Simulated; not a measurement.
Input of a run:

input.yaml

```yaml
crystal:
  lattice:
    - [3.8398216553, 0.0, 0.0]
    - [-1.9199108277, 3.3253830995, 0.0]
    - [0.0, 0.0, 4.441393]
  atoms:
    - { symbol: Cd, position: [0.327316, 0.664173, 0.979821] }
    - { symbol: O, position: [0.681536, 0.325514, 0.201118] }
    - { symbol: O, position: [0.006082, 0.004105, 0.788458] }
    - { symbol: H, position: [0.665794, 0.330648, 0.426612] }
    - { symbol: H, position: [-0.009409, -0.020144, 0.007453] }
hamiltonian:
  xc: pbe
  pseudopotentials: { kind: paw }
kpoints:
  mp_grid: { grid: [8, 8, 6] }
scf:
  occupations: { method: fermi_dirac, width: 0.05 }
output:
  forces: true
  stress: true
  eigenvalues: true
  write_density: true
  write_potential: true
  elf: true
  volumetric_format: npy
```

Potentials or basis: built-in PAW.

Run with:

```sh
$ dft run input.yaml --threads 2 --pin off --max-ram 5120MiB --backend cpu --events-out ev --progress --plain --runs-dir out
```

Question: Estimate the band gap on the k mesh.

Answer: 1.22 eV, indirect (least direct gap 1.72 eV).

Question: What does it give for the pressure?

Answer: -1.0 GPa.

Stress tensor (GPa, compression positive):
```
 0.75 -0.39  0.20
-0.39 -1.67  0.24
 0.20  0.24 -2.17
```

Caveat: the pressure holds a Pulay correction of +0.6 GPa for the finite cutoff. A k mesh can miss the band edges.

Timing: the PBE single point behind this (5 atoms in its input) needed 14 s on 2 threads of Arm Neoverse V2, with a peak memory of 0.5 GiB. The host was shared with other jobs. The program was a development build.
